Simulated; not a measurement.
The system is MnNi3.

```xyz
4
Lattice="3.5930 0.0000 0.0000 0.0000 3.5930 0.0000 0.0000 0.0000 3.5930" Properties=species:S:1:pos:R:3 pbc="T T T"
Ni    1.7965    1.7965    0.0000
Ni    1.7965    0.0000    1.7965
Ni    0.0000    1.7965    1.7965
Mn    0.0000    0.0000    0.0000
```

Base run:

```yaml
Program: an electronic-structure code
Functional: LDA
Potentials_or_basis: all-electron LAPW, scalar-relativistic
Cutoff: 274 eV (chosen from the basis error)
Basis_error_allowed: 0.002 eV/atom
k_mesh: 7 × 7 × 7
Occupations: fermi-dirac, width 0.05 eV
Spin: collinear spin, ferromagnetic start
Starting_moments: "[1.0, 1.0, 1.0, 4.0] μB"
```

Its results: pressure -20.7 GPa; net moment 4.59 μB per cell; site moments Ni +0.50; Mn +3.13 μB.

Problem. The run is repeated on the same cell with these changes: functional from LDA to r2SCAN. What comes out?

Solution. Pressure -6.3 GPa; net moment 5.65 μB per cell; site moments Ni +0.72; Mn +3.68 μB.

Wall-clock times with 4 atoms in the input: LDA band structure, 13 s; r2SCAN band structure, 23 s. They ran on 4 threads of Arm Neoverse V2. Each time covers all that its run computed. The hosts were shared, so the times are rough. The program was a development build.
